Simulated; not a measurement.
Relax this structure to zero stress and force, keeping its symmetry:

```
Mo Pb O
1.0
    -2.71560    2.71560    6.05325
     2.71560   -2.71560    6.05325
     2.71560    2.71560   -6.05325
Mo Pb O
2 2 8
Direct
  0.25000 0.75000 0.50000
  0.50000 0.50000 0.00000
  0.75000 0.25000 0.50000
  0.00000 0.00000 0.00000
  0.03230 0.90410 0.59860
  0.65410 0.55550 0.37180
  0.30550 0.43370 0.40140
  0.18370 0.28230 0.62820
  0.71770 0.34590 0.90140
  0.09590 0.69450 0.12820
  0.44450 0.81630 0.09860
  0.56630 0.96770 0.87180
```

These are results of an electronic-structure code, DFT PBE+D3(BJ), scalar-relativistic, plane waves, PAW, not measurements.

Plane waves to 420 eV, a k mesh through Γ of 6×6×6 on the computed 12-atom cell and Gaussian smearing (0.02 eV); no spin polarisation.

Task: What does it relax to?

Result: The volume increases by 0.23 Å³/atom to 15.11 Å³/atom, and the energy falls by 2.0 meV/atom. Final structure:
```xyz
12
Lattice="-2.7314 2.7314 6.0768 2.7314 -2.7314 6.0768 2.7314 2.7314 -6.0768" Properties=species:S:1:pos:R:3 pbc="T T T"
Mo    2.7314    0.0000    3.0384
Mo    0.0000    0.0000    6.0768
Pb    0.0000    2.7314    3.0384
Pb    0.0000    0.0000    0.0000
O     4.0134   -0.7539    2.0536
O     0.7539    1.2821    5.0920
O     1.4493    0.7539    2.0536
O     1.9774    1.4493   -0.9847
O     1.4493    3.4853    0.9847
O     1.9774   -1.2821    4.0231
O     1.2821   -0.7539    7.0615
O     3.4853    1.2821    4.0231
```

Spin–orbit coupling is left out, which can shift energies with elements as heavy as these. An atom lies near a switch of its D3 coefficient C6 between reference coordination numbers, so the dispersion energy changes steeply there and can make or shift the minimum.

Cost: 1 run of about 2.4 core-minutes, on Intel Xeon Platinum 8488C (Sapphire Rapids) (shared hosts).